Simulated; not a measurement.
LiPt: from λ and ω_log to T_c (computed with an electronic-structure code)

Space group P-6m2 (No. 187), 2 atoms in the cell of the first input below: a = 2.758 Å, b = 2.758 Å, c = 4.229 Å, α = 90.00°, β = 90.00°, γ = 120.00°.

The structure is a measured one, not always of the ambient phase, relaxed without spin–orbit coupling to zero pressure (pressure 0.0 GPa with this functional, without spin–orbit coupling). Functional: PBE.

Input:

```yaml
crystal:
  lattice:
    - [2.7583135714, 0.0, 0.0]
    - [-1.3791567857, 2.3887696245, 0.0]
    - [0.0, 0.0, 4.2285925138]
  atoms:
    - { symbol: Li, position: [0.0, 0.0, 0.5] }
    - { symbol: Pt, position: [0.6666666667, 0.3333333333, 0.0] }
basis:
  ecutwfc: 420
  ecutrho_ratio: 4
kpoints:
  mp_grid: { grid: [14, 14, 8] }
hamiltonian:
  xc: pbe
scf:
  occupations: { method: methfessel_paxton, width: 0.2 }
output: {}
phonons:
  supercell: [2, 2, 2]
  qpath:
    path:
      - [[0.0, 0.0, 0.0], [0.5, 0.0, 0.0], [0.33333333, 0.33333333, 0.0], [0.0, 0.0, 0.0], [0.0, 0.0, 0.5], [0.5, 0.0, 0.5], [0.33333333, 0.33333333, 0.5], [0.0, 0.0, 0.5]]
      - [[0.5, 0.0, 0.5], [0.5, 0.0, 0.0]]
      - [[0.33333333, 0.33333333, 0.5], [0.33333333, 0.33333333, 0.0]]
    npoints: 6
  electrical_resistivity: { mesh: [28, 28, 16], temperatures: [50, 100, 200, 300, 500] }
  superconductivity: { mesh: [28, 28, 16], eliashberg_equations: false }
```

```bash
dft run input.yaml --threads 8 --pin off --max-ram 15360MiB --backend cpu --events-out ev --progress --plain --runs-dir out
```

Time: 90 s on 8 threads of Arm Neoverse V2 (shared host), peak memory 2.7 GiB.

On the finest mesh λ = 0.2672, ω_log = 17.625 meV, N(E_F) = 0.310 states per eV, spin and cell. λ by mesh: 28×28×16 0.267, 14×14×8 0.244, 7×7×4 0.282.

Task: What T_c does McMillan's formula in the Allen–Dynes form give for μ* = 0.10?

Result: T_c = (ω_log/1.2) exp[−1.04(1+λ)/(λ − μ*(1+0.62λ))] = (204.53 K/1.2) × exp(−1.3179/0.1506) = 0.03 K. λ still moved by 9 % between the two finest meshes, so T_c isn't settled to the digits shown. By mesh, finest first, the same formula gives 0.03, 0.01, 0.05 K.

Caveats: a T_c this low hangs on μ* by orders of magnitude and means in effect no superconductivity; no spin-orbit coupling, which matters for these elements; small supercell, couplings not converged in it; λ is not converged in the mesh, and T_c depends on it steeply.

LiPt comes out as a weak-coupling metal. With λ = 0.2672, the phonon-mediated attraction only modestly exceeds the Coulomb term, and this small difference sits in the denominator of the exponent. The logarithmic phonon frequency, 17.625 meV, is unremarkable for a compound of a heavy metal, so the phonon energy scale isn't what holds T_c down; the weak pairing is.

A probable electronic reason is the low density of states at the Fermi level, 0.310 states per eV, spin and cell. In elemental platinum the Fermi level lies near the top of the 5d band, where the density of states is high. Lithium gives up its 2s electron readily, which suggests that the 5d states here are nearly filled and that the Fermi level has moved into broader bands with more s and p character. Fewer carriers are then available for pairing. The totals don't show whether platinum or lithium vibrations supply most of the coupling, nor how strongly each electronic state scatters.
